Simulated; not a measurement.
# TiSi (Amm2): further runs

The runs below take TiSi through single point, equation of state, with PBEsol.

All numbers are computed with an electronic-structure code; they aren't measurements. Logs are shortened: lines on timing, memory, paths and dates and some standing lists are left out, and cuts for length are marked.

## 1. Starting point

It takes space group Amm2 (No. 38, orthorhombic). Conventional cell: a = 3.799 Å, b = 3.613 Å, c = 4.279 Å, α = 90.00°, β = 90.00°, γ = 90.00°. Ti (site symmetry mm2) has 8 Si at 2.62 to 2.90 Å and 4 Ti at 2.80 Å as nearest neighbours. Si (site symmetry mm2) has 8 Ti at 2.62 to 2.90 Å and 4 Si at 2.80 Å as nearest neighbours.

The cell comes from a database or a generator and needn't be the stable form of this composition.

## 2. Single point, PBEsol, 13.80 Å³/atom (volume scaled by 0.94)

input.yaml reads:

```yaml
crystal:
  lattice:
    - [3.7213976681, 0.0, 0.0]
    - [0.0, 1.7698152839, 2.0958058675]
    - [0.0, -1.7698152839, 2.0958058675]
  atoms:
    - { symbol: Ti, position: [0.0, 0.044836, 0.044836] }
    - { symbol: Si, position: [0.5, 0.556664, 0.556664] }
kpoints:
  mp_grid: { grid: [7, 10, 10] }
scf:
  occupations: { method: fermi_dirac, width: 0.05 }
hamiltonian:
  xc: pbesol
  pseudopotentials: { kind: all_electron, lapw: { basis_error: 0.001 } }
output:
  forces: true
  stress: true
  eigenvalues: true
```

Potentials or basis: all-electron LAPW, scalar-relativistic.

The run is started by

```
dft run input.yaml --threads 1 --pin off --max-ram 3072MiB --backend cpu --events-out ev --progress --plain --runs-dir out
```

The log of the run:

```text
Warning: RAYON_NUM_THREADS=1 ignored (pool sized by the plan → 1); use --threads N
LAPW: plane waves up to 8.067 Å⁻¹, error target 1.0e-3 eV per atom; small_component_spin mean_spin; Si in spheres of 1.197 Å, 12 of its electrons in bands, Dirac shells []; Ti in spheres of 1.372 Å, 12 of its electrons in bands, Dirac shells [] (how accurate: hamiltonian.pseudopotentials.lapw.basis_error, Limitations)
Engine: dft, x86_64-unknown-linux-gnu
Pseudopotentials: kind: all_electron
Pseudopotential: Ti, LAPW, valence charge 12, lapw/all_electron/scalar/gaussian/Ti, Koelling and Harmon's equation, gaussian nucleus
Pseudopotential: Si, LAPW, valence charge 12, lapw/all_electron/scalar/gaussian/Si, Koelling and Harmon's equation, gaussian nucleus
Functional definition: PBEsol
  exchange = pbesol_x
  correlation = pbesol_c
Crystal: 2 atoms, lattice volume = 27.607 Å³
Basis set: ecut = 247.91504257242133 eV, 253 PW (Γ), exchange–correlation at level 2
Bands: 16, of which v1, the nominal top of the filled ones, is band 12 counted from 1 (11 counted from 0)
Symmetry: 4 space group operations
Space group: Amm2 (ITA 38), of the structure as read, at distance tolerance 3.0e-5 Å
k-points: 124 of 700 (time reversal used)
Non-local potential: Ti, projectors of the file, none
Non-local potential: Si, projectors of the file, none
Initial density: superposition of atomic densities (chi_scale 0.1, normalization cell, long waves kept (reshape's long-wave potential 0.00 eV rms))
Initial wavefunctions: plane waves of lowest kinetic energy (no species holds an atomic orbital)
Functional: x = pbesol(κ = 0.804, μ = 0.12345679012345678), c = pbesol(β = 0.046)
iter 1 solved again at ethr=8.26e-4 eV; its pass at ethr=1.00e-1 eV (dr2=1.98e-1 eV) is discarded
SCF iter   1: F=—  HF=-31086.957849 eV  |F-HF|=—  |Δ(HF+E_count)|=         —  Δρ=2.51e-2  dr2=1.98e-1  ethr=8.26e-4  ⟨swp⟩=2.6  Hψ=13996  notcnv=0
preconditioner: auto → none  [metal: Δε(μ)=0.030 eV  Ē_g=6.642 eV  σ=0.050 eV  W_gap=0.15  n_scr=6 (ndim 8)  ℏωp=20.0 eV  f_vac=0.000  D(μ)=1.19/eV (n_scr^D=6)  sad-step TF]
SCF iter   2: F=—  HF=-31086.840414 eV  |F-HF|=—  |Δ(HF+E_count)|=   1.17e-1  Δρ=1.84e-2  dr2=2.15e-1  ethr=8.26e-4  ⟨swp⟩=2.3  Hψ=6224  notcnv=0
SCF iter   3: F=—  HF=-31086.836277 eV  |F-HF|=—  |Δ(HF+E_count)|=   4.14e-3  Δρ=1.62e-2  dr2=1.54e-1  ethr=8.26e-4  ⟨swp⟩=3.0  Hψ=6934  notcnv=0  defer=1
iter 4 solved again at ethr=1.27e-5 eV; its pass at ethr=6.44e-4 eV (dr2=3.05e-3 eV) is discarded
SCF iter   4: F=—  HF=-31086.771131 eV  |F-HF|=—  |Δ(HF+E_count)|=   6.51e-2  Δρ=3.46e-3  dr2=3.04e-3  ethr=1.27e-5  ⟨swp⟩=2.0  Hψ=10204  notcnv=0
SCF iter   5: F=—  HF=-31086.770780 eV  |F-HF|=—  |Δ(HF+E_count)|=         —  Δρ=4.95e-4  dr2=1.65e-4  ethr=1.27e-5  ⟨swp⟩=2.0  Hψ=5715  notcnv=0
the basis was enlarged: its passes take 659.1 KiB over the memory plan, 1 of 1 planned eigensolver slots
SCF iter   6: F=—  HF=-31086.770710 eV  |F-HF|=—  |Δ(HF+E_count)|=   7.08e-5  Δρ=5.40e-5  dr2=7.75e-7  ethr=6.88e-7  ⟨swp⟩=2.1  Hψ=5729  notcnv=0
SCF iter   7: F=-31086.770709 eV  HF=-31086.770709 eV  |F-HF|=3.95e-8  |Δ(HF+E_count)|=   2.80e-7  Δρ=7.96e-6  dr2=3.67e-8  ethr=3.23e-9  ⟨swp⟩=3.0  Hψ=6147  notcnv=0
SCF 1 converged in 7 iterations: F = -31086.770709 eV  dr2 = 3.67e-8
SCF converged after 7 iterations
Free energy (F): -31086.770709 eV
Harris-Foulkes:  -31086.770709 eV  (|F-HF|=3.95e-8)
Internal energy: -31086.762112 eV  (E = F + TS)
E sigma→0 (E₀):  -31086.766410 eV
Entropy (-TS):   -0.008598 eV (-4.299 meV/atom)
Fermi energy:    15.258162 eV
--- Per-component energies (eV) ---
  E_band       = -780.041933
  E_kinetic    = 31329.949109
  E_xc         = -1678.565345
  E_electrostatic = -60738.145876  (all electrons and nuclei)
  E_smearing   = -0.008598  (= −TS)
  E_closure    = 0.000000  (closes the sum)
  E_atoms      = -31072.565870  (free atoms, spherical and without spin; not in F)
  Σ components = -31086.770709   (vs F -31086.770709, Δ=0.00e0)
  Basis errors (estimates in eV, not in F): energy 1.3e-4 per atom: plane waves 9.7e-5 (5.0e-5 summed), levels above the bands 1.5e-37, relativity 6.7e-9, radial functions 3.7e-5, core shells 1.2e-7; eigenvalues (radial functions only) 1.3e-6; not estimated: angular momenta, meshes, grids; target (lapw.basis_error) 1.0e-3; muffin-tin radii Si 1.197 Å, Ti 1.372 Å
--- Forces (eV/Å), atoms counted from 1 ---
  atom   1  Ti     0.00000000     0.00000000     0.06008907
  atom   2  Si     0.00000000     0.00000000    -0.06008178
  max |Σ_I F_I| component: 7.30e-6 eV/Å
--- Stress (GPa, compression-positive) ---
        6.589369       0.000000       0.000000
        0.000000       5.227576       0.000000
        0.000000       0.000000       1.920830
  P = ⅓ Tr σ = 4.5793 GPa (45.793 kbar)
--- Band table (eV; the first three rows and the last of 124) ---
  k-point 0: bands = ["-118.3164", "-74.6315", "-74.5973", "-74.5503", "-40.9874", "-17.5258", "-17.0699", "-16.9368", "3.2989", "12.7634", "13.7552", "14.1348", "17.0646", "17.8480", "18.3480", "20.8380"]
  k-point 1: bands = ["-118.3163", "-74.6317", "-74.5975", "-74.5503", "-40.9790", "-17.5174", "-17.1070", "-16.9616", "3.5100", "12.9252", "13.5796", "14.1219", "17.2755", "17.8910", "18.1067", "19.7085"]
  k-point 2: bands = ["-118.3162", "-74.6323", "-74.5979", "-74.5502", "-40.9571", "-17.4955", "-17.2512", "-16.9768", "4.1315", "13.1775", "13.1968", "13.8382", "17.6028", "17.6865", "18.1818", "18.2353"]
  k-point 123: bands = ["-118.3157", "-74.6361", "-74.6004", "-74.5497", "-40.8178", "-17.6017", "-17.5000", "-17.3979", "10.1947", "10.9963", "11.9234", "12.6874", "17.0350", "17.5980", "18.7723", "19.8122"]
```

It used 61 s of CPU time on 1 thread of Intel(R) Xeon(R) Processor @ 2.50GHz (Skylake/Cascade Lake) (shared host), which was overloaded at the time.

Results:

| Item | Value |
| --- | --- |
| Free energy | -31086.7707 eV |
| Pressure | 4.6 GPa |
| Largest force | 0.060 eV/Å |
| Band gap on the k mesh | none (metal or under the smearing width) |

## 3. Single point, PBEsol, 14.10 Å³/atom (volume scaled by 0.96)

Edit input.yaml of step 2 so:

```diff
@@ -2,5 +2,5 @@
   lattice:
-    - [3.7213976681, 0.0, 0.0]
-    - [0.0, 1.7698152839, 2.0958058675]
-    - [0.0, -1.7698152839, 2.0958058675]
+    - [3.7476055574, 0.0, 0.0]
+    - [0.0, 1.7822791824, 2.11056555]
+    - [0.0, -1.7822791824, 2.11056555]
   atoms:
```

Potentials or basis: all-electron LAPW, scalar-relativistic.

The run is started by

```
dft run input.yaml --threads 1 --pin off --max-ram 3072MiB --backend cpu --events-out ev --progress --plain --runs-dir out
```

It used 65 s of CPU time on 1 thread of Intel(R) Xeon(R) Processor @ 2.50GHz (Skylake/Cascade Lake), with other jobs on the host, which was overloaded at the time.

It converged, with:

```yaml
Free_energy: -31086.7813 eV
Pressure: 1.3 GPa
Largest_force: 0.054 eV/Å
Band_gap_on_the_k_mesh: none (metal or under the smearing width)
```

## 4. Single point, PBEsol, 14.39 Å³/atom (volume scaled by 0.98)

Edit input.yaml of step 3 so:

```diff
@@ -2,5 +2,5 @@
   lattice:
-    - [3.7476055574, 0.0, 0.0]
-    - [0.0, 1.7822791824, 2.11056555]
-    - [0.0, -1.7822791824, 2.11056555]
+    - [3.7734519297, 0.0, 0.0]
+    - [0.0, 1.7945711514, 2.1251216345]
+    - [0.0, -1.7945711514, 2.1251216345]
   atoms:
```

The run is started by

```
dft run input.yaml --threads 1 --pin off --max-ram 3072MiB --backend cpu --events-out ev --progress --plain --runs-dir out
```

Wall time 96 s (1 thread of Intel Xeon at 2.50GHz (Skylake/Cascade Lake), shared host); peak memory 0.36 GiB.

It converged, with:

```yaml
Free_energy: -31086.7803 eV
Pressure: -1.8 GPa
Largest_force: 0.048 eV/Å
Band_gap_on_the_k_mesh: none (metal or under the smearing width)
```

## 5. Single point, PBEsol, 14.68 Å³/atom

Edit input.yaml of step 4 so:

```diff
@@ -2,5 +2,5 @@
   lattice:
-    - [3.7734519297, 0.0, 0.0]
-    - [0.0, 1.7945711514, 2.1251216345]
-    - [0.0, -1.7945711514, 2.1251216345]
+    - [3.798949, 0.0, 0.0]
+    - [0.0, 1.806697, 2.139481]
+    - [0.0, -1.806697, 2.139481]
   atoms:
```

The run is started by

```
dft run input.yaml --threads 1 --pin off --max-ram 3072MiB --backend cpu --events-out ev --progress --plain --runs-dir out
```

Run time: 1.8 min. Hardware: 1 thread of Intel Xeon at 2.50GHz (Skylake/Cascade Lake), shared host; peak memory 0.36 GiB.

It converged, with:

| Property | Result |
| --- | --- |
| Free energy | -31086.7688 eV |
| Pressure | -4.5 GPa |
| Largest force | 0.042 eV/Å |
| Band gap on the k mesh | none (metal or under the smearing width) |

## 6. Single point, PBEsol, 14.98 Å³/atom (volume scaled by 1.02)

Edit input.yaml of step 5 so:

```diff
@@ -2,5 +2,5 @@
   lattice:
-    - [3.798949, 0.0, 0.0]
-    - [0.0, 1.806697, 2.139481]
-    - [0.0, -1.806697, 2.139481]
+    - [3.8241083359, 0.0, 0.0]
+    - [0.0, 1.8186622295, 2.1536501613]
+    - [0.0, -1.8186622295, 2.1536501613]
   atoms:
```

Potentials or basis: all-electron LAPW, scalar-relativistic.

The run is started by

```
dft run input.yaml --threads 1 --pin off --max-ram 3072MiB --backend cpu --events-out ev --progress --plain --runs-dir out
```

It used 61 s of CPU time on 1 thread of Intel(R) Xeon(R) Processor @ 2.50GHz (Skylake/Cascade Lake), with other jobs on the host, which was overloaded at the time.

The run converged. Its results:

```
Free energy            : -31086.7478 eV
Pressure               : -6.9 GPa
Largest force          : 0.035 eV/Å
Band gap on the k mesh : none (metal or under the smearing width)
```

## 7. Single point, PBEsol, 15.27 Å³/atom (volume scaled by 1.04)

Edit input.yaml of step 6 so:

```diff
@@ -2,5 +2,5 @@
   lattice:
-    - [3.8241083359, 0.0, 0.0]
-    - [0.0, 1.8186622295, 2.1536501613]
-    - [0.0, -1.8186622295, 2.1536501613]
+    - [3.848940904, 0.0, 0.0]
+    - [0.0, 1.8304720554, 2.1676352944]
+    - [0.0, -1.8304720554, 2.1676352944]
   atoms:
```

The run is started by

```
dft run input.yaml --threads 1 --pin off --max-ram 3072MiB --backend cpu --events-out ev --progress --plain --runs-dir out
```

Wall time 78 s (1 thread of Intel Xeon at 2.50GHz (Skylake/Cascade Lake), shared host); peak memory 0.36 GiB.

Results (log left out):

| Quantity | Value |
| --- | --- |
| Free energy | -31086.7183 eV |
| Pressure | -9.1 GPa |
| Largest force | 0.029 eV/Å |
| Band gap on the k mesh | none (metal or under the smearing width) |

## 8. Single point, PBEsol, 15.57 Å³/atom (volume scaled by 1.06)

Edit input.yaml of step 7 so:

```diff
@@ -2,5 +2,5 @@
   lattice:
-    - [3.848940904, 0.0, 0.0]
-    - [0.0, 1.8304720554, 2.1676352944]
-    - [0.0, -1.8304720554, 2.1676352944]
+    - [3.8734571121, 0.0, 0.0]
+    - [0.0, 1.8421314274, 2.1814422609]
+    - [0.0, -1.8421314274, 2.1814422609]
   atoms:
```

The run is started by

```
dft run input.yaml --threads 1 --pin off --max-ram 3072MiB --backend cpu --events-out ev --progress --plain --runs-dir out
```

Run time: 1.7 min. Hardware: 1 thread of Intel Xeon at 2.50GHz (Skylake/Cascade Lake), shared host; peak memory 0.36 GiB.

It converged, with:

| Quantity | Value |
| --- | --- |
| Free energy | -31086.6811 eV |
| Pressure | -11.1 GPa |
| Largest force | 0.024 eV/Å |
| Band gap on the k mesh | none (metal or under the smearing width) |

## 9. Equation of state, PBEsol

Potentials or basis: all-electron LAPW, scalar-relativistic.

No new run: the results of the series are fitted here.

What came out:

```yaml
Equilibrium_volume: 14.22 Å³/atom
Bulk_modulus_at_fixed_shape_and_positions: 147 GPa
Pressure_derivative_of_the_bulk_modulus: 4.0
```

Energy against volume, from the lowest point:
| volume (Å³/atom) | energy (meV/atom) |
| --- | --- |
| 13.803 | 5.30 |
| 14.097 | 0.00 |
| 14.391 | 0.50 |
| 14.684 | 6.26 |
| 14.978 | 16.76 |
| 15.272 | 31.52 |
| 15.566 | 50.12 |

Caveat: the cell was scaled at fixed shape and fractional positions, which overstates the stiffness of a crystal with free parameters, most of all of layers and chains.
